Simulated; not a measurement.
Write the native input for the program that does the following.

| Quantity | Value |
| --- | --- |
| Task | relaxation of cell and atoms |
| Functional | RPBE |
| Dispersion | D4 |
| Potentials or basis | built-in PAW |
| Cutoff | 420 eV (not typed: the program's choice for these potentials) |
| k mesh | 9 × 9 × 5 |
| Occupations | fermi-dirac, width 0.05 eV |
| Spin | no spin polarisation |

TiS2:

```
Ti S
1.0
     3.41200    0.00000    0.00000
    -1.70600    2.95488    0.00000
     0.00000    0.00000    5.69500
Ti S
1 2
Direct
  0.00000 0.00000 0.00000
  0.66667 0.33333 0.75000
  0.33333 0.66667 0.25000
```

The input as run:

input.yaml

```yaml
crystal:
  lattice:
    - [3.412, 0.0, 0.0]
    - [-1.706, 2.9548786777, 0.0]
    - [0.0, 0.0, 5.695]
  atoms:
    - { symbol: Ti, position: [0.0, 0.0, 0.0] }
    - { symbol: S, position: [0.6666666667, 0.3333333333, 0.75] }
    - { symbol: S, position: [0.3333333333, 0.6666666667, 0.25] }
hamiltonian:
  xc: rpbe
  pseudopotentials: { kind: paw }
  dispersion: d4
kpoints:
  mp_grid: { grid: [9, 9, 5] }
scf:
  occupations: { method: fermi_dirac, width: 0.05 }
output:
  forces: true
  stress: true
  write_density: true
  write_potential: true
  elf: true
  volumetric_format: npy
relax:
  f_tol: 0.01
  max_steps: 40
  cell: { stress_tol: 0.05 }
```

Potentials or basis: built-in PAW.

The run is started by

```bash
$ dft run input.yaml --threads 2 --pin off --max-ram 5632MiB --backend cpu --events-out ev --progress --plain --runs-dir out
```

It gave:

```yaml
Relaxed_volume: 17.77 Å³/atom
Relaxed_cell: a = 3.357 Å, b = 3.357 Å, c = 5.464 Å, α = 90.00°, β = 90.00°, γ = 120.00°
Space_group_after_relaxing_to_0.05_Å: P-3m1 (No. 164)
Energy_gained_by_relaxing: 11.2 meV/atom
Ionic_steps: 6
Pressure_after_relaxing: 0.0 GPa
Band_gap_on_the_k_mesh: none (metal or under the smearing width)
```

Caveat: the plane-wave basis is chosen anew once the cell has moved, so the energies of steps on either side of that aren't comparable; pairwise dispersion overbinds metals, which lowers pressure and volume; the PAW data sets come from PBE, with cores solved anew for the run's functional, which leaves a small shift of forces and pressure.

It took 2.9 s on 2 threads of AMD EPYC 9R45 96-Core Processor (Zen 5), with other jobs on the host, peak memory 0.44 GiB.
